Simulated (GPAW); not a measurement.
Runs of GPAW 26.7.0 on TaS2. Symmetry: P6_3/mmc, No. 194, hexagonal system. The conventional cell has a = 3.339 Å, b = 3.339 Å, c = 12.551 Å, α = 90.00°, β = 90.00°, γ = 120.00°. Ta (site symmetry -6m2) has 6 S at 2.47 Å as nearest neighbours. S (site symmetry 3m) has 3 Ta at 2.47 Å as nearest neighbours. The cell is a database's computed one.

```tsv
task	level	potentials or basis	spin	U	cell	band path	band points	spin axis theta (degrees)	spin axis phi (degrees)	optimizer	pressure (GPa)	V0 of scaled cells (Å³/atom)	B0 (GPa)	largest force (eV/Å)
equation of state	BEEF-vdW	GPAW PAW data sets (gpaw-data 1.2.1), pw	off	-	as given	-	-	-	-	-	-	20.66	(a)	-
equation of state	optPBE-vdW	GPAW PAW data sets (gpaw-data 1.2.1), pw	off	-	as given	-	-	-	-	-	-	20.81	120	-
band structure	mBEEF	GPAW PAW data sets (gpaw-data 1.2.1), pw	SOC, no magnetisation	-	as given	GMKGALHA,LM,KH	100	0	0	-	(c)	-	-	0.28
band structure	r2SCAN+U	GPAW PAW data sets (gpaw-data 1.2.1), pw	off	Ta d U = 8 eV	as given	GMKGALHA,LM,KH	100	-	-	-	(b)	-	-	0.88
relaxation of cell and atoms	PBEsol	PAW data sets generated in the run's folder for this functional, pw	off	-	relaxed	-	-	-	-	BFGS	0.0	-	-	-
band structure	r4SCAN	GPAW PAW data sets (gpaw-data 1.2.1), pw	SOC, no magnetisation	-	as given	GMKGALHA,LM,KH	60	0	0	-	-1.4	-	-	0.14
equation of state	C09-vdW	GPAW PAW data sets (gpaw-data 1.2.1), pw	off	-	as given	-	-	-	-	-	-	20.03	131	-
```

Alike in all rows: k mesh 6 × 6 × 2; cutoff (eV) 600; smearing fermi-dirac 0.05 eV; the mesh is coarse, so values aren't converged.

Question: Fill in the values left out.

Answer: (a) 121; (b) 8.6; (c) -1.1.

Caveats: all runs use coarse meshes; the PAW data sets were made with another functional, which shifts forces and pressure a little (some runs); the cell was scaled at fixed shape and fractional positions, which overstates the stiffness of a crystal with free parameters, most of all of layers and chains (some runs); spin-orbit coupling was added after a scalar SCF, so levels and gaps hold it while energy, forces, pressure and moments don't (some runs); U without spin polarisation on a metal has little footing (some runs); the real-space grid changes only in steps as the cell moves (some runs).

Runs at the PBE level aren't shown here.

Wall times with 6 atoms in the input: C09-vdW equation of state, 3.5 min; optPBE-vdW equation of state, 3.8 min; BEEF-vdW equation of state, 4 min; r2SCAN+U band structure, 7.1 min; r4SCAN band structure, 7.6 min; mBEEF band structure, 7.8 min; PBEsol cell relaxation, 8 min. They ran on one thread of Arm Neoverse V2 or Intel Xeon Platinum 8488C (Sapphire Rapids). This isn't a like-for-like benchmark. The hosts were shared with other jobs.
